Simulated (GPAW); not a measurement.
SnAs:

```
CELL_PARAMETERS angstrom
0.00000 2.84050 2.84050
2.84050 0.00000 2.84050
2.84050 2.84050 0.00000
ATOMIC_POSITIONS crystal
Sn 0.00000 0.00000 0.00000
As 0.50000 0.50000 0.50000
```

Base run:

```yaml
Program: GPAW 26.7.0
Functional: mBEEF
Potentials_or_basis: GPAW PAW data sets (gpaw-data 1.2.1)
Cutoff: 600 eV
Basis: pw
k_mesh: 7 × 7 × 7
Occupations: fermi-dirac, width 0.05 eV
Spin: spin-orbit coupling, no magnetisation
```

Its results: pressure 1.6 GPa.

Task: The run is repeated on the same cell with these changes: functional from mBEEF to M06-L; band points from 60 to 80. What comes out?

Result: Pressure 4.9 GPa.

Caveats: spin-orbit coupling was added after a scalar SCF, so levels and gaps hold it while energy, forces, pressure and moments don't; the PAW data sets were made with another functional, which shifts forces and pressure a little.

Wall times with 2 atoms in the input: mBEEF band structure, 93 s; M06-L band structure, 2.4 min. They ran on one thread of Arm Neoverse V2. Each time covers all that its run computed. The hosts were shared, so the times are rough.
